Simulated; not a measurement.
# BeCo: pressure against volume

The task here is to estimate one member of a computed series from the others.

Program: an electronic-structure code. Level of theory: DFT LDA, scalar-relativistic. These are calculated values, not measurements.

## The starting structure

It takes space group Pm-3m (No. 221, cubic). The conventional cell has a = 2.572 Å, b = 2.572 Å, c = 2.572 Å, α = 90.00°, β = 90.00°, γ = 90.00°. Be (site symmetry m-3m) is surrounded by 8 Co at 2.23 Å. Co (site symmetry m-3m) is surrounded by 8 Be at 2.23 Å.

Structure file:

```cif
data_structure
_symmetry_space_group_name_H-M 'P 1'
_symmetry_Int_Tables_number 1
_cell_length_a 2.5718
_cell_length_b 2.5718
_cell_length_c 2.5718
_cell_angle_alpha 90.000
_cell_angle_beta 90.000
_cell_angle_gamma 90.000
_cell_volume 17.01
loop_
_atom_site_label
_atom_site_type_symbol
_atom_site_fract_x
_atom_site_fract_y
_atom_site_fract_z
_atom_site_occupancy
Be1 Be 0.00000 0.00000 0.00000 1
Co1 Co 0.50000 0.50000 0.50000 1
```

The cell is one relaxed in the Materials Project, used as it stands.

Atoms are numbered in the order of the input: Be1, Co2.

The first run:

Contents of input.yaml:

```yaml
crystal:
  lattice:
    - [2.5197004146, 0.0, 0.0]
    - [0.0, 2.5197004146, 0.0]
    - [0.0, 0.0, 2.5197004146]
  atoms:
    - { symbol: Be, position: [0.0, 0.0, 0.0] }
    - { symbol: Co, position: [0.5, 0.5, 0.5], spin: -2.0 }
magnetization:
  spin_polarized: true
kpoints:
  mp_grid: { grid: [13, 13, 13] }
scf:
  occupations: { method: fermi_dirac, width: 0.03 }
hamiltonian:
  xc: lda
  pseudopotentials: { kind: all_electron, lapw: { basis_error: 0.0005 } }
output:
  forces: true
  stress: true
  eigenvalues: true
```

Command:

```bash
$ dft run input.yaml --threads 1 --pin off --max-ram 3072MiB --backend cpu --events-out ev --progress --plain --runs-dir out
```

Among the steps run: Volume × 0.9405, LAPW; Volume × 0.9405, PAW; Volume × 0.9405, crystal datasets; Volume × 0.97, LAPW; Volume × 0.97, PAW; Volume × 1.03, LAPW; Volume × 1.03, PAW; Volume × 1.06, LAPW; Volume × 1.06, PAW; Volume × 1.06, crystal datasets.

One of the session's tables, all rows but one given; the rest of the session is left out.

```
          method  volume (Å³/atom)  pressure (GPa)  moment Co2 (μB)
            LAPW             7.999            5.01            -0.37
            LAPW             8.250           -2.30            -0.39
            LAPW             8.505           -8.63            -0.40
            LAPW             8.760          -14.01            -0.42
            LAPW             9.015          -18.60            -0.44
             PAW             7.999            5.22            -0.36
             PAW             8.250           -2.11            -0.38
             PAW             8.505           -8.46            -0.40
             PAW             8.760          -13.86            -0.42
             PAW             9.015          -18.46            -0.44
crystal datasets             7.999               ?                ?
crystal datasets             8.505           -8.62            -0.40
crystal datasets             9.015          -18.59            -0.44
```

Estimate the missing values for crystal datasets, 7.999.

As computed: pressure (GPa): 5.03; moment Co2 (μB): -0.36. In the column «pressure (GPa)» it lies between LAPW, 7.999 (5.01) and PAW, 7.999 (5.22).

Caveats from the session: Other magnetic orders may lie lower; this is the state that the run reached. Warnings in the runs' records: crystal datasets made.

Time and hardware: 13 timed runs behind this (inputs of 2 atoms) needed 5.3 to 32 s of wall time each (median 16 s), on one thread of Arm Neoverse V2. The hosts were shared with other jobs. The program was a development build.
